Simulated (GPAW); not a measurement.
Runs of GPAW 26.7.0 on SnO2 (Cassiterite). Symmetry: P4_2/mnm, No. 136, tetragonal system. Conventional cell: a = 4.738 Å, b = 4.738 Å, c = 3.187 Å, α = 90.00°, β = 90.00°, γ = 90.00°. Around Sn (site symmetry mmm) lie 6 O at 2.05 to 2.06 Å. O (site symmetry m2m) has 3 Sn at 2.05 to 2.06 Å as nearest neighbours. 

```tsv
task	level	potentials or basis	spin	cell	k mesh	band path	band points	spin axis theta (degrees)	spin axis phi (degrees)	optimizer	gap on the mesh (eV)	pressure (GPa)	relaxed volume (Å³/atom)	largest force (eV/Å)
band structure	r4SCAN	GPAW PAW data sets (gpaw-data 1.2.1), pw	SOC, no magnetisation	as given	4 × 4 × 5	GXMGZRAZ,XR,MA	80	90	0	-	(b)	1.5	-	(a)
relaxation of cell and atoms	revPBE+D4	the program's PAW data sets (release 1.2.1) made for this functional, pw	off	relaxed	4 × 4 × 5	-	-	-	-	BFGS	1.06	0.0	12.22	-
band structure	LDA	JTH PAW 2.0, LDA, pw	off	as given	4 × 4 × 5	GXMGZRAZ,XR,MA	60	-	-	-	1.13	-2.2	-	0.14
relaxation of cell and atoms	PBEsol	PAW data sets generated in the run's folder for this functional, pw	off	relaxed	4 × 4 × 5	-	-	-	-	LBFGS	1.02	0.0	12.09	0.04
single point	TB-mBJ	GPAW PAW data sets for LDA (gpaw-data 1.2.1), pw	off	as given	4 × 4 × 6	-	-	-	-	-	3.16	-	-	-
```

Alike in all rows: cutoff (eV) 800; smearing fermi-dirac 0.05 eV.

**Question.** Fill in the values left out.

**Answer.** (a) 0.06; (b) 1.93.

Caveats: spin-orbit coupling is left out, which moves the levels of the heavy elements (some runs); the PAW data sets were made with another functional, which shifts forces and pressure a little (some runs); the real-space grid changes only in steps as the cell moves (some runs); spin-orbit coupling was added after a scalar SCF, so levels and gaps hold it while energy, forces, pressure and moments don't (some runs); this program's spin-orbit splittings come out too wide for heavy elements (some runs); the program truncates these outside data sets (some runs); a model potential gives levels but no total energy (some runs).

A k mesh can miss the band edges, and rows without SOC leave out spin-orbit coupling on Sn.

Runs at the PBE level aren't shown here.

Wall-clock times with 6 atoms in the input: LDA band structure, 3.1 min; PBEsol cell relaxation, 3.8 min; revPBE+D4 cell relaxation, 4.9 min; TB-mBJ single point, 5.1 min; r4SCAN band structure, 8.2 min. They ran on one thread of Intel Xeon Platinum 8488C (Sapphire Rapids) or Intel Xeon at 2.8 GHz (Skylake/Cascade Lake). Each time covers all that its run computed. The hosts were shared with other jobs, which can slow a run.
